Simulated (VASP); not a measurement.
# TiSe in VASP: notebook

The runs below take TiSe through single point, with PBE.

Program: VASP 6.6.1. These are calculated values, not measurements. Logs are shortened: lines on timing, memory, paths and dates and some standing lists are left out, and cuts for length are marked.

### Step 1. The slab as given

The cell holds a slab with vacuum, 4 atoms: a = 4.178 Å, b = 4.178 Å, c = 10.866 Å, α = 90.00°, β = 90.00°, γ = 90.00°.

### Step 2. Single point, PBE

Input file INCAR:

```
SYSTEM = TiSe
  ALGO = Normal
  DIPOL = 0.5 0.5 0.500
  EDIFF = 1E-7
  ENCUT = 400
  GGA = PE
  IDIPOL = 3
  ISIF = 2
  ISMEAR = 1
  LASPH = .TRUE.
  LCHARG = .FALSE.
  LDIPOL = .TRUE.
  LREAL = .FALSE.
  LVACPOTAV = .TRUE.
  LVHAR = .TRUE.
  LWAVE = .FALSE.
  NBANDS = 30
  NELM = 120
  PREC = Accurate
  SIGMA = 0.1
```

Input file KPOINTS:

```
k-points
0
G
  10 10 1
  0 0 0
```

Input file POSCAR:

```
TiSe
1.0
    4.1783570000      0.0000000000      0.0000000000
    0.0000000000      4.1783570000      0.0000000000
    0.0000000000      0.0000000000     10.8658683614
Se Ti
2 2
Direct
    0.0000000000      0.5000000000      0.3681252033
    0.5000000000      0.0000000000      0.6318747967
    0.5000000000      0.5000000000      0.5000000000
    0.0000000000      0.0000000000      0.5000000000
```

Potentials or basis: VASP PAW PBE potentials, release 64 (Se, Ti_sv).

The run is started by

```console
$ cat potpaw_PBE.64/Se/POTCAR potpaw_PBE.64/Ti_sv/POTCAR > POTCAR
$ mpirun -np 1 vasp_std > vasp.out
```

OUTCAR:

```text
SYSTEM = TiSe
   EDIFF = 1E-7
   ENCUT = 400
   GGA = PE
   ISIF = 2
   ISMEAR = 1
   LASPH = .TRUE.
   LREAL = .FALSE.
   NELM = 120
   PREC = Accurate

 Found     21 irreducible k-points:

 Following reciprocal coordinates:
            Coordinates               Weight
  0.000000  0.000000  0.000000      1.000000
  0.100000  0.000000  0.000000      4.000000
  0.200000  0.000000  0.000000      4.000000
  0.300000  0.000000  0.000000      4.000000
  0.400000  0.000000  0.000000      4.000000
  0.500000  0.000000  0.000000      2.000000
   k-points           NKPTS =     21   k-points in BZ     NKDIM =     21   number of bands    NBANDS=     30
   number of dos      NEDOS =    301   number of ions     NIONS =      4
   total plane-waves  NPLWV =  56448
   dimension x,y,z NGX =    28 NGY =   28 NGZ =   72
   dimension x,y,z NGXF=    56 NGYF=   56 NGZF=  144
   ions per type =               2   2
   NGX,Y,Z   is equivalent  to a cutoff of  11.14, 11.14, 11.02 a.u.
   NGXF,Y,Z  is equivalent  to a cutoff of  22.28, 22.28, 22.03 a.u.
 SYSTEM =  TiSe
   PREC   = accura    normal or accurate (medium, high low for compatibility)
   ISTART =      0    job   : 0-new  1-cont  2-samecut
   ICHARG =      2    charge: 1-file 2-atom 10-const
   ISPIN  =      1    spin polarized calculation?
   LNONCOLLINEAR =      F non collinear calculations
   LSORBIT =      F    spin-orbit coupling
   LASPH  =      T    aspherical Exc in radial PAW
   ENCUT  =  400.0 eV  29.40 Ry    5.42 a.u.   6.81  6.81 17.72*2*pi/ulx,y,z
   NELM   =    120;   NELMIN=  2; NELMDL= -5     # of ELM steps
   EDIFF  = 0.1E-06   stopping-criterion for ELM
   LREAL  =      F    real-space projection
   EDIFFG = 0.1E-05   stopping-criterion for IOM
   NSW    =      0    number of steps for IOM
   IBRION =     -1    ionic relax: 0-MD 1-quasi-New 2-CG
   NFREE  =      0    steps in history (QN), initial steepest desc. (CG)
   ISIF   =      2    stress and relaxation
   ISYM   =      2    0-nonsym 1-usesym 2-fastsym
   POTIM  = 0.5000    time-step for ionic-motion
   TEBEG  =    0.0;   TEEND  =   0.0 temperature during run
   PSTRESS=    0.0 pullay stress
   NELECT =      36.0000    total number of electrons
   NUPDOWN=      -1.0000    fix difference up-down
   EMIN   =  10.00;   EMAX   =-10.00  energy-range for DOS
   EFERMI =   0.00;   METHOD = LEGACY
   ISMEAR =     1;   SIGMA  =   0.10  broadening in eV -4-tet -1-fermi 0-gaus
   EFERMI_NEDOS =   21; number of points for ismear=-14 and -15
   IALGO  =     38    algorithm
   IMIX   =      4    mixing-type and parameters
     AMIX     =   0.40;   BMIX     =  1.00
     AMIX_MAG =   1.60;   BMIX_MAG =  1.00
  volume/ion in A,a.u.               =      47.43       320.05
  Fermi-wavevector in a.u.,A,eV,Ry     =   0.940771  1.777799 12.041832  0.885050
  Thomas-Fermi vector in A             =   2.068216
   LORBIT       =      0    0 simple, 1 ext, 2 COOP (PROOUT), +10 PAW based schemes
   GGA     = PE    functional components
   LHFCALC =     F    Hartree Fock is set to
   AEXX    =    0.0000 exact exchange contribution
   IVDW    =     0    specifies the selected vdW correction
   LEPSILON=     F    determine dielectric tensor
   LRPA    =     F    only Hartree local field effects (RPA)
 non-spin polarized calculation
 Methfessel and Paxton  Order N= 1 SIGMA  =   0.10
  energy-cutoff  :      400.00
  volume of cell :      189.70
 maximum number of plane-waves:      3492
 NGX is ok and might be reduce to    28
   NGX = 13   NGY = 13   NGZ = 35

 number of electron      35.9999968 magnetization

 dipolmoment           0.000000      0.000000     -0.000000 electrons x Angstroem

 Free energy of the ion-electron system (eV)
  ---------------------------------------------------
  ext. energy  EPLUGINS =         0.00000000
  ---------------------------------------------------
  free energy    TOTEN  =       -25.99155066 eV

  energy without entropy =      -25.99537684  energy(sigma->0) =      -25.99282606

 E-fermi :   0.3955     XC(G=0):  -5.5640

 val. band max:        0.3145923548   @ k =   0.4000   0.3000   0.0000
 cond. band min:       0.4179645256   @ k =   0.3000   0.1000   0.0000
 fundamental gap:      0.1033721709
 Fermi energy:         0.3954508067

 k-point     1 :       0.0000    0.0000    0.0000
  band No.  band energies     occupation
      1     -56.8268      2.00000
      2     -56.7564      2.00000
      3     -33.3136      2.00000
      4     -33.2286      2.00000
      5     -33.1530      2.00000
      6     -33.1530      2.00000
      7     -32.8697      2.00000
      8     -32.8697      2.00000
      9     -13.6165      2.00000
     10     -13.1345      2.00000
     11      -4.3827      2.00000
     12      -3.8974      2.00000
     13      -3.5292      2.00000
     14      -3.5292      2.00000
     15      -2.9057      2.00000
     16      -2.9057      2.00000
     17      -0.9523      2.00000
     18       1.0500     -0.00000
     19       1.1732     -0.00000
     20       1.6062     -0.00000
     21       2.1517     -0.00000
     22       2.1517     -0.00000
     23       2.1727     -0.00000
     24       2.5407      0.00000
     25       3.3184      0.00000
     26       3.3184      0.00000
     27       3.5240      0.00000
     28       4.1570      0.00000
     29       4.6212      0.00000
     30       6.3942      0.00000

 k-point     2 :       0.1000    0.0000    0.0000
  band No.  band energies     occupation
      1     -56.8251      2.00000
      2     -56.7580      2.00000
      3     -33.3114      2.00000
      4     -33.2305      2.00000
      5     -33.1474      2.00000
      6     -33.1461      2.00000
      7     -32.8781      2.00000
      8     -32.8767      2.00000
      9     -13.5875      2.00000
     10     -13.1287      2.00000
     11      -4.3535      2.00000
     12      -3.8628      2.00000
     13      -3.5856      2.00000
     14      -3.5133      2.00000
     15      -3.0052      2.00000
     16      -2.9179      2.00000
     17      -0.8890      2.00000
     18       1.0479     -0.00000
     19       1.1254     -0.00000
     20       1.3641     -0.00000
     21       2.0845     -0.00000
     22       2.3365     -0.00000
     23       2.3728     -0.00000
     24       2.3782     -0.00000
     25       3.3042      0.00000
     26       3.3087      0.00000
     27       3.4326      0.00000
     28       4.3104      0.00000
     29       4.7023      0.00000
     30       6.5298      0.00000

 k-point     3 :       0.2000    0.0000    0.0000
  band No.  band energies     occupation
      1     -56.8199      2.00000
      2     -56.7629      2.00000
      3     -33.3051      2.00000
      4     -33.2361      2.00000
      5     -33.1311      2.00000
      6     -33.1263      2.00000
      7     -32.9023      2.00000
      8     -32.8971      2.00000
      9     -13.5075      2.00000
     10     -13.1166      2.00000
     11      -4.3193      2.00000
     12      -3.8192      2.00000
     13      -3.6557      2.00000
     14      -3.4669      2.00000
     15      -3.2067      2.00000
     16      -2.9550      2.00000
     17      -0.7019      2.00000
     18       0.7895     -0.00000
     19       1.0093     -0.00000
     20       1.3167     -0.00000
     21       1.8680     -0.00000
     22       1.9876     -0.00000
     23       2.6064      0.00000
     24       2.7662      0.00000
     25       3.2376      0.00000
     26       3.2615      0.00000
     27       3.2842      0.00000
     28       4.5190      0.00000
     29       4.9378      0.00000
     30       6.4002      0.00000

 k-point     4 :       0.3000    0.0000    0.0000
  band No.  band energies     occupation
      1     -56.8120      2.00000
      2     -56.7705      2.00000
      3     -33.2952      2.00000
      4     -33.2450      2.00000
      5     -33.1045      2.00000
      6     -33.0952      2.00000
      7     -32.9385      2.00000
      8     -32.9287      2.00000
      9     -13.3963      2.00000
     10     -13.1116      2.00000
     11      -4.3746      2.00000
     12      -3.9585      2.00000
     13      -3.5654      2.00000
     14      -3.3938      2.00000
     15      -3.2525      2.00000
     16      -3.0171      2.00000
     17      -0.3989      2.00000
     18       0.5256     -0.06930
     19       0.9192     -0.00000
     20       1.2573     -0.00000
     21       1.4905     -0.00000
     22       1.5340     -0.00000
     23       2.7194      0.00000
     24       2.9895      0.00000
     25       3.0813      0.00000
     26       3.1943      0.00000
     27       3.6323      0.00000
     28       4.6337      0.00000
     29       5.2803      0.00000
     30       6.4720      0.00000

 k-point     5 :       0.4000    0.0000    0.0000
  band No.  band energies     occupation
      1     -56.8021      2.00000
      2     -56.7803      2.00000
      3     -33.2829      2.00000
      4     -33.2565      2.00000
      5     -33.0689      2.00000
      6     -33.0560      2.00000
      7     -32.9818      2.00000
      8     -32.9685      2.00000
      9     -13.2809      2.00000
     10     -13.1309      2.00000
     11      -4.4386      2.00000
     12      -4.2155      2.00000
     13      -3.3639      2.00000
     14      -3.3013      2.00000
     15      -3.1821      2.00000
     16      -3.1012      2.00000
     17       0.0050      2.00000
     18       0.4632      0.09649
     19       0.8069     -0.00000
     20       1.0021     -0.00000
     21       1.1024     -0.00000
     22       1.1224     -0.00000
     23       2.7763      0.00000
     24       2.9166      0.00000
     25       3.0233      0.00000
     26       3.1147      0.00000
     27       4.3601      0.00000
     28       4.8315      0.00000
     29       5.5601      0.00000
     30       6.4014      0.00000

 k-point     6 :       0.5000    0.0000    0.0000
  band No.  band energies     occupation
      1     -56.7912      2.00000
      2     -56.7912      2.00000
      3     -33.2695      2.00000
      4     -33.2695      2.00000
      5     -33.0269      2.00000
      6     -33.0269      2.00000
      7     -33.0123      2.00000
      8     -33.0123      2.00000
      9     -13.1873      2.00000
     10     -13.1873      2.00000
     11      -4.3951      2.00000
     12      -4.3951      2.00000
     13      -3.2053      2.00000
     14      -3.2053      2.00000
     15      -3.1998      2.00000
     16      -3.1998      2.00000
     17       0.4854     -0.02265
     18       0.4854     -0.02265
     19       0.6085     -0.01024
     20       0.6085     -0.01024
     21       0.9868     -0.00000
     22       0.9868     -0.00000
     23       2.8378      0.00000
     24       2.8378      0.00000
     25       3.0464      0.00000
     26       3.0464      0.00000
     27       4.9058      0.00000
     28       4.9058      0.00000
     29       5.7818      0.00000
     30       5.7818      0.00000

 [... further k-points ...]

------------------------ aborting loop because EDIFF is reached ----------------------------------------

  FORCE on cell =-STRESS in cart. coord.  units (eV):
  Direction    XX          YY          ZZ          XY          YZ          ZX
  --------------------------------------------------------------------------------------
  -------------------------------------------------------------------------------------
  Total       -0.3136393     -0.3136393     -0.0854476      0.0000000      0.0000000      0.0000000
  in kB       -2.6489000     -2.6489000     -0.7216637      0.0000000      0.0000000      0.0000000
  external PRESSURE =      -2.0064879 kB  Pullay stress =       0.0000000 kB

 VOLUME and BASIS-vectors are now :
 -----------------------------------------------------------------------------
  energy-cutoff  :      400.00
  volume of cell :      189.70
      direct lattice vectors                 reciprocal lattice vectors
     4.178357000  0.000000000  0.000000000     0.239328521  0.000000000  0.000000000
     0.000000000  4.178357000  0.000000000     0.000000000  0.239328521  0.000000000
     0.000000000  0.000000000 10.865868361     0.000000000  0.000000000  0.092031301

 POSITION                                       TOTAL-FORCE (eV/Angst)
 -----------------------------------------------------------------------------------
      0.00000      2.08918      4.00000         0.000000      0.000000     -0.026423
      2.08918      0.00000      6.86587         0.000000     -0.000000      0.026423
      2.08918      2.08918      5.43293         0.000000     -0.000000      0.000000
      0.00000      0.00000      5.43293         0.000000      0.000000      0.000000
 -----------------------------------------------------------------------------------
    total drift:                                0.000000     -0.000000      0.000000

  FREE ENERGIE OF THE ION-ELECTRON SYSTEM (eV)
  ---------------------------------------------------
  free  energy   TOTEN  =       -25.9915506650 eV

  energy  without entropy=      -25.9953768366  energy(sigma->0) =      -25.99282606

 vacuum level on the upper side and lower side of the slab         4.601         4.601
```

Run time: 58 s. Hardware: 1 thread of AMD EPYC 9R45 (Zen 5), shared host; peak memory 0.22 GiB.

These settings aren't checked as converged: the numbers below hold their error.

What came out:

* Free energy: -25.9916 eV
* Largest force: 0.026 eV/Å
* Band gap on the k mesh: none (metal or under the smearing width)
* Work function of the upper face: 4.21 eV
* Work function of the lower face: 4.21 eV

### Step 3. Single point, PBE

This run uses another cell than the first one, of 64.88 Å³/atom, 1.368 times its volume.

Changes to INCAR since step 2:

```diff
@@ -4,3 +4,3 @@
   EDIFF = 1E-7
-  ENCUT = 400
+  ENCUT = 350
   GGA = PE
```

KPOINTS is that of step 2.

Input file POSCAR:

```
TiSe
1.0
    4.1783570000      0.0000000000      0.0000000000
    0.0000000000      4.1783570000      0.0000000000
    0.0000000000      0.0000000000     14.8658683614
Se Ti
2 2
Direct
    0.0000000000      0.5000000000      0.4036091168
    0.5000000000      0.0000000000      0.5963908832
    0.5000000000      0.5000000000      0.5000000000
    0.0000000000      0.0000000000      0.5000000000
```

Potentials or basis: VASP PAW PBE potentials, release 64 (Se, Ti_sv).

The run is started by

```console
$ cat potpaw_PBE.64/Se/POTCAR potpaw_PBE.64/Ti_sv/POTCAR > POTCAR
$ mpirun -np 1 vasp_std > vasp.out
```

OUTCAR:

```text
SYSTEM = TiSe
   EDIFF = 1E-7
   ENCUT = 350
   GGA = PE
   ISIF = 2
   ISMEAR = 1
   LASPH = .TRUE.
   LREAL = .FALSE.
   NELM = 120
   PREC = Accurate

 Found     21 irreducible k-points:

 Following reciprocal coordinates:
            Coordinates               Weight
  0.000000  0.000000  0.000000      1.000000
  0.100000  0.000000  0.000000      4.000000
  0.200000  0.000000  0.000000      4.000000
  0.300000  0.000000  0.000000      4.000000
  0.400000  0.000000  0.000000      4.000000
  0.500000  0.000000  0.000000      2.000000
[... 282 lines left out ...]
  -------------------------------------------------------------------------------------
  Total       -0.3104922     -0.3104922     -0.1079637      0.0000000      0.0000000      0.0000000
  in kB       -1.9167257     -1.9167257     -0.6664797      0.0000000      0.0000000      0.0000000
  external PRESSURE =      -1.4999770 kB  Pullay stress =       0.0000000 kB

 VOLUME and BASIS-vectors are now :
 -----------------------------------------------------------------------------
  energy-cutoff  :      350.00
  volume of cell :      259.54
      direct lattice vectors                 reciprocal lattice vectors
     4.178357000  0.000000000  0.000000000     0.239328521  0.000000000  0.000000000
     0.000000000  4.178357000  0.000000000     0.000000000  0.239328521  0.000000000
     0.000000000  0.000000000 14.865868361     0.000000000  0.000000000  0.067268186

 POSITION                                       TOTAL-FORCE (eV/Angst)
 -----------------------------------------------------------------------------------
      0.00000      2.08918      6.00000         0.000000      0.000000     -0.034744
      2.08918      0.00000      8.86587         0.000000     -0.000000      0.034744
      2.08918      2.08918      7.43293         0.000000      0.000000      0.000000
      0.00000      0.00000      7.43293         0.000000      0.000000      0.000000
 -----------------------------------------------------------------------------------
    total drift:                                0.000000     -0.000000      0.000000

  FREE ENERGIE OF THE ION-ELECTRON SYSTEM (eV)
  ---------------------------------------------------
  free  energy   TOTEN  =       -25.9863977951 eV

  energy  without entropy=      -25.9902005557  energy(sigma->0) =      -25.98766538

 vacuum level on the upper side and lower side of the slab         3.373         3.373
```

It took 97 s on 1 thread of AMD EPYC 9R45 (Zen 5), shared host; peak memory 0.25 GiB.

The run converged, but some of its settings lie outside the range that counts as converged, so its numbers aren't taken as properties of the slab.

Results:

```
Free energy                     : -25.9864 eV
Largest force                   : 0.035 eV/Å
Band gap on the k mesh          : none (metal or under the smearing width)
Work function of the upper face : 4.22 eV
Work function of the lower face : 4.22 eV
```
